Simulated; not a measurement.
# SrAg5: energy from the work of forces and stress

```yaml
crystal:
  lattice:
    - [5.67500, 0.00000, 0.00000]
    - [-2.83750, 4.91469, 0.00000]
    - [0.00000, 0.00000, 4.61900]
  atoms:
    - { symbol: Sr, position: [0.00000, 0.00000, 0.00000] }
    - { symbol: Ag, position: [0.33333, 0.66667, 0.00000] }
    - { symbol: Ag, position: [0.66667, 0.33333, 0.00000] }
    - { symbol: Ag, position: [0.50000, 0.00000, 0.50000] }
    - { symbol: Ag, position: [0.50000, 0.50000, 0.50000] }
    - { symbol: Ag, position: [0.00000, 0.50000, 0.50000] }
```

These are results of DFT PBEsol, scalar-relativistic, plane waves, PAW, not measurements.

Plane waves to 420 eV, a k mesh through Γ of 9×9×8 on the computed 6-atom cell and Gaussian smearing (0.10 eV); no spin polarisation.

At the start the stress (GPa, compression positive, xx yy zz yz xz xy) is -2.06 -2.06 -2.26 0.00 0.00 0.00 and all forces are under 0.005 eV/Å. Each variant moves atoms by u and then strains the cell by ε, so an atom ends at (r + u)(1 + ε); shears are tensor components, each standing twice in ε. The starting volume is 128.83 Å³.

Variant 1: strain (xx yy zz yz xz xy, %) 1.24 1.24 10.24 0.00 0.00 0.00. There the stress is -6.42 -6.42 -10.82 0.00 0.00 0.00 GPa.

Variant 2: strain (xx yy zz yz xz xy, %) 1.63 1.63 3.13 0.00 0.00 0.00. There the stress is -5.27 -5.27 -6.62 0.00 0.00 0.00 GPa.

Variant 3: strain (xx yy zz yz xz xy, %) -3.37 -3.37 -1.87 0.00 0.00 0.00. There the stress is 5.09 5.09 5.08 0.00 0.00 0.00 GPa.

Variant 4: strain (xx yy zz yz xz xy, %) 1.64 1.64 -7.36 0.00 0.00 0.00. There the stress is 0.50 0.50 6.76 0.00 0.00 0.00 GPa.

Q: Estimate each change of free energy from forces and stresses by the trapezoid rule along the path (r + tu)(1 + tε), t from 0 to 1, and compare with the computed change.

A: The derivative of the energy along the path is −F·u(1 + tε) for the atoms and −V σ(1 + tε)⁻¹ : ε for the cell, with F, σ and V taken at t (σ positive in compression; 1 eV/Å³ = 160.2 GPa). Averaging t = 0 and t = 1 gives, in meV per atom:
```csv
variant,work on atoms,work on cell,sum,computed
1,0.0,106.9,106.9,117.6
2,0.0,35.7,35.7,36.6
3,0.0,15.6,15.6,13.1
4,0.0,26.7,26.7,22.0
```

The rule is exact for a quadratic energy surface and overshoots a term ct³ by c/2, so the difference between the last two columns measures the net anharmonic part along the path (terms of opposite sign can cancel, and the finite basis adds a little): 2 to 21 % here.

Cost: 5 timed runs behind this (PBEsol single point; inputs of 6 atoms) needed 21 to 25 s of wall time each (median 22 s), on one thread of Arm Neoverse V1 (where recorded). Some hosts were shared with other jobs. The program was a development build.
